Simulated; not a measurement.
# HfGeTe, space group P4/nmm: a conversion between chain and input file

Program: the Python package of the program (0.2.0).

At the Python prompt:
```pycon
>>> from dataclasses import dataclass
>>> from pathlib import Path
>>> import dft
>>> @dataclass
... class Options:
...     kgrid: tuple[int, ...] = (5, 5, 2)
...     filling: str = "cold"
...     smearing_width: float = 0.01
...     tolerance: float = 1e-09
...
>>> opts = Options()
>>> cell = (
...     dft.Lattice.of((3.87, 0.0, 0.0), (0.0, 3.87, 0.0), (0.0, 0.0, 8.5))
...     .atom("Hf", (0.0, 0.5, 0.241))
...     .atom("Hf", (0.5, 0.0, 0.759))
...     .atom("Ge", (0.0, 0.0, 0.0))
...     .atom("Ge", (0.5, 0.5, 0.0))
...     .atom("Te", (0.0, 0.5, 0.62))
...     .atom("Te", (0.5, 0.0, 0.38))
... )
>>> setup = (
...     cell.calculation()
...     .functional(dft.Functional.PBESOL)
...     .basis(20 * dft.Ry)
...     .kpoints(*opts.kgrid)  # the mesh must be finer for metals
...     .occupations(opts.filling, width=opts.smearing_width)
...     .scf(tolerance=opts.tolerance)
... )
>>> Path("written.yaml").write_text(setup.to_yaml())
586
>>> back = dft.Calculation.from_yaml("written.yaml")
>>> print(back.to_python())
(
    az.Lattice.of(((3.87, 0.0, 0.0), (0.0, 3.87, 0.0), (0.0, 0.0, 8.5)))
    .atom("Hf", (0.0, 0.5, 0.241))
    .atom("Hf", (0.5, 0.0, 0.759))
    .atom("Ge", (0.0, 0.0, 0.0))
    .atom("Ge", (0.5, 0.5, 0.0))
    .atom("Te", (0.0, 0.5, 0.62))
    .atom("Te", (0.5, 0.0, 0.38))
    .calculation()
    .basis(cutoff=272.11386245988)
    .kpoints(5, 5, 2)
    .functional("pbesol")
    .scf(tolerance=1e-09)
    .occupations(method="cold", width=0.01)
)
>>> print("same input:", back.to_yaml() == setup.to_yaml())
same input: True
```

`written.yaml`, as written:
```yaml
crystal:
  lattice:
    - [3.87, 0.0, 0.0]
    - [0.0, 3.87, 0.0]
    - [0.0, 0.0, 8.5]
  atoms:
    - { symbol: Hf, position: [0.0, 0.5, 0.241] }
    - { symbol: Hf, position: [0.5, 0.0, 0.759] }
    - { symbol: Ge, position: [0.0, 0.0, 0.0] }
    - { symbol: Ge, position: [0.5, 0.5, 0.0] }
    - { symbol: Te, position: [0.0, 0.5, 0.62] }
    - { symbol: Te, position: [0.5, 0.0, 0.38] }
basis:
  ecutwfc: 272.11386245988
kpoints:
  mp_grid:
    grid: [5, 5, 2]
hamiltonian:
  xc: pbesol
scf:
  convergence:
    dr2_threshold: 1.0e-09
  occupations:
    method: cold
    width: 0.01
```

The input is only written out: it wasn't run, and its settings aren't tested.

Run time: the run behind this (6 atoms in its input) took 0.5 s of wall time on one thread of Intel Xeon Platinum 8375C (Ice Lake). The host was shared, and the program was a development build.
